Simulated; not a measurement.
# Debugging a calculation of FePt$_{3}$

The input below was meant for crystalline FePt$_{3}$, with PBE, plane waves and PAW.

```yaml
crystal:
  lattice:
    - [3.864, 0.0, 0.0]
    - [0.0, 3.864, 0.0]
    - [0.0, 0.0, 3.864]
  atoms:
    - { symbol: Fe, position: [0.0, 0.0, 0.0], spin: 3.6 }
    - { symbol: Pt, position: [0.0, 0.5, 0.5], spin: 0.42 }
    - { symbol: Pt, position: [0.5, 0.0, 0.5], spin: 0.42 }
    - { symbol: Pt, position: [0.5, 0.5, 0.0], spin: 0.42 }
basis:
  ecutwfc: 420
kpoints:
  mp_grid: { grid: [12, 12, 12] }
hamiltonian:
  xc: gga
scf:
  occupations: { method: gaussian, width: 0.1 }
output:
  forces: true
  stress: true
  eigenvalues: true
  populations: true
magnetization:
  spin_polarized: true
```

Command:

```bash
dft run input.yaml --threads 1 --pin off --max-ram 2560MiB --backend cpu --events-out ev --progress --plain --runs-dir out
```

The program printed:

```text
Error: YAML parse error: error: line 16 column 7: hamiltonian.xc: unknown variant `gga`, expected one of `lda`, `lda-pw`, `pw92`, `pbe`, `pbesol`, `rpbe`, `revpbe`, `blyp`, `pbe0`, `revpbe0`, `b3lyp`, `b3lyp5`, `hse06`, `wpbeh`, `hiss`, `lc_wpbe`, `cam_b3lyp`, `hf`, `r2scan`, `r2scanh`, `r2scan0`, `r2scan50`
  --> <input>:16:7
   |
14 |   mp_grid: { grid: [12, 12, 12] }
15 | hamiltonian:
16 |   xc: gga
   |       ^ hamiltonian.xc: unknown variant `gga`, expected one of `lda`, `lda-pw`, `pw92`, `pbe`, `pbesol`, `rpbe`, `revpbe`, `blyp`, `pbe0`, `revpbe0`, `b3lyp`, `b3lyp5`, `hse06`, `wpbeh`, `hiss`, `lc_wpbe`, `cam_b3lyp`, `hf`, `r2scan`, `r2scanh`, `r2scan0`, `r2scan50`
17 | scf:
18 |   occupations: { method: gaussian, width: 0.1 }
   |
```

Question: What is the cause?
A. A relaxation cut at too few steps
B. A cutoff meant in rydberg typed as eV
C. A smearing that washes the moments out
D. A functional's name that the program doesn't know
E. Fixed occupations on a metal

Answer: D. The name isn't in the program's list. The cure is a listed name.

Mended input, as a difference (which also takes the starting moments of the reference run):

```diff
 crystal:
   atoms:
-    - { symbol: Fe, position: [0.0, 0.0, 0.0], spin: 3.6 }
-    - { symbol: Pt, position: [0.0, 0.5, 0.5], spin: 0.42 }
-    - { symbol: Pt, position: [0.5, 0.0, 0.5], spin: 0.42 }
-    - { symbol: Pt, position: [0.5, 0.5, 0.0], spin: 0.42 }
+    - { symbol: Fe, position: [0.0, 0.0, 0.0], spin: 3.64 }
+    - { symbol: Pt, position: [0.0, 0.5, 0.5], spin: 0.47 }
+    - { symbol: Pt, position: [0.5, 0.0, 0.5], spin: 0.47 }
+    - { symbol: Pt, position: [0.5, 0.5, 0.0], spin: 0.47 }
 hamiltonian:
-  xc: gga
+  xc: pbe
```

Result of the mended run: site moments (μB) Fe +3.27, Pt +0.38 (×3), no gap.

The mended run took 36 s on 1 thread of Intel(R) Xeon(R) Processor @ 2.70GHz, with other jobs on the host, peak memory 0.61 GiB.